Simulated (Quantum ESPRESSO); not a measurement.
Runs of Quantum ESPRESSO 7.5 on MnAu. Symmetry: Pm-3m, No. 221, cubic system. The conventional cell has a = 3.208 Å, b = 3.208 Å, c = 3.208 Å, α = 90.00°, β = 90.00°, γ = 90.00°. Around Au (site symmetry m-3m) lie 8 Mn at 2.78 Å. Around Mn (site symmetry m-3m) lie 8 Au at 2.78 Å. The cell comes from a database or a generator and needn't be the stable form of this composition.

```csv
task,level,potentials or basis,U,cell,smearing,hubbard projectors,form of the LDA correlation,gap on the mesh (eV),pressure (GPa),moment (μB)
single point,PBEsol+U,GBRV 1.5 PBEsol,"Au d U = 4 eV, Mn d U = 4 eV",as given,fermi-dirac 0.05 eV,ortho-atomic,-,none,7.3,4.70
single point,PBEsol+U,GBRV 1.5 PBEsol,"Au d U = 5 eV, Mn d U = 5 eV",as given,fermi-dirac 0.05 eV,ortho-atomic,-,none,(a),4.72
single point,PBEsol+U,GBRV 1.5 PBEsol,"Au d U = 3 eV, Mn d U = 3 eV",as given,fermi-dirac 0.05 eV,ortho-atomic,-,none,4.2,4.56
single point,PBEsol+U,GBRV 1.5 PBEsol,"Au d U = 8 eV, Mn d U = 8 eV",as given,fermi-dirac 0.05 eV,ortho-atomic,-,none,15.9,4.86
single point,PBEsol+U,GBRV 1.5 PBEsol,"Au d U = 1 eV, Mn d U = 1 eV",as given,fermi-dirac 0.05 eV,ortho-atomic,-,none,-2.4,4.28
phonons,LDA,GBRV 1.5 LDA,-,relaxed,cold 0.136 eV,-,PZ81,none,0.0,3.82
phonons,PBEsol,GBRV 1.5 PBEsol,-,relaxed,cold 0.2 eV,-,-,none,0.0,3.92
single point,PBEsol+U,GBRV 1.5 PBEsol,"Au d U = 2 eV, Mn d U = 2 eV",as given,fermi-dirac 0.05 eV,ortho-atomic,-,none,(b),4.45
single point,PBEsol,GBRV 1.5 PBEsol,-,as given,fermi-dirac 0.05 eV,ortho-atomic,-,none,-6.1,4.09
single point,PBEsol+U,GBRV 1.5 PBEsol,"Au d U = 6 eV, Mn d U = 6 eV",as given,fermi-dirac 0.05 eV,ortho-atomic,-,none,(c),4.75
```

Alike in all rows: spin collinear, ferromagnetic start; k mesh 8 × 8 × 8; cutoff (eV) 612.

Estimate the missing entries.

(a) 9.3; (b) 1.0; (c) 11.5.

Caveats: the U is typed as a test and isn't derived for this compound (some runs); the mesh is thin for the phonons of a metal (some runs).

A k mesh can miss the band edges, and the runs leave out spin-orbit coupling on Au.

A gap of «none» marks a metal or a gap under the smearing width.

Not every run made on this cell is shown here.

Wall times: PBEsol single point (2 atoms), 14 s on 2 MPI ranks; PBEsol+U single point (7 runs, 2 atoms), 10 to 15 s each on 2 MPI ranks; PBEsol phonon run, 12 min on one thread; LDA phonon run, 18 min on one thread. They ran on various AMD EPYC and Arm Neoverse processors. This isn't a like-for-like benchmark. The hosts were shared, so the times are rough.
